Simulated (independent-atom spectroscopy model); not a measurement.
Peak areas are calculated for a homogeneous solid (computed cross sections, dipole angular factors, TPP-2M paths, tabulated binding energies of the elements, no chemical shifts). The TPP-2M gap parameter is set to 0, which shortens the paths if the solid is an insulator. At this photon energy non-dipole terms are ignored and TPP-2M is extrapolated. Listed are full shells bound by more than 14 eV, with kinetic energy above 150 eV and area above 1 % of the strongest (a doublet is listed only if both partners pass the cuts on binding and kinetic energy, and then whole if its stronger partner passes 1 %); Auger lines and the 2s levels of N, O and F are left out, and shallow levels are bands in real solids. Conditions: photon energy 2984.3 eV, 60° between source and analyser; density 5.393 g/cm³.

Q: Every element of the compound shows at least one peak. Which elements are present, and in what ratio?

| binding energy (eV) | relative intensity |
| --- | --- |
| 14.8 | 3.2 |
| 17.0 | 1.7 |
| 20.1 | 3.2 |
| 21.6 | 1.7 |
| 30.3 | 1.9 |
| 38.9 | 2.5 |
| 89.9 | 15.8 |
| 92.6 | 11.2 |
| 134.2 | 8.2 |
| 136.0 | 5.7 |
| 178.6 | 21.1 |
| 192.0 | 11.1 |
| 253.5 | 10.0 |
| 270.0 | 25.6 |
| 280.3 | 13.6 |
| 358.7 | 15.4 |
| 532.0 | 22.4 |
| 780.5 | 80.4 |
| 795.7 | 56.6 |
| 1063.0 | 75.6 |
| 1137.0 | 37.8 |
| 1293.0 | 27.6 |
| 1940.0 | 100.0 |
| 2007.0 | 50.5 |
| 2216.0 | 30.7 |

In this model the signal per atom, relative to the largest, is 0.804 for the peak at 780.5, 1.00 for the peak at 1940.0, 0.112 for the peak at 532.0.

A: BaSrO₂. Assignments: 14.8 Ba 5p3/2, 17.0 Ba 5p1/2, 20.1 Sr 4p3/2, 21.6 Sr 4p1/2, 30.3 Ba 5s, 38.9 Sr 4s, 89.9 Ba 4d5/2, 92.6 Ba 4d3/2, 134.2 Sr 3d5/2, 136.0 Sr 3d3/2, 178.6 Ba 4p3/2, 192.0 Ba 4p1/2, 253.5 Ba 4s, 270.0 Sr 3p3/2, 280.3 Sr 3p1/2, 358.7 Sr 3s, 532.0 O 1s, 780.5 Ba 3d5/2, 795.7 Ba 3d3/2, 1063.0 Ba 3p3/2, 1137.0 Ba 3p1/2, 1293.0 Ba 3s, 1940.0 Sr 2p3/2, 2007.0 Sr 2p1/2, 2216.0 Sr 2s. Intensity over signal per atom gives Ba 80.4/0.804 ≈ 100, Sr 100.0/1.00 ≈ 100, O 22.4/0.112 ≈ 200, in the ratio 1 : 1 : 2.
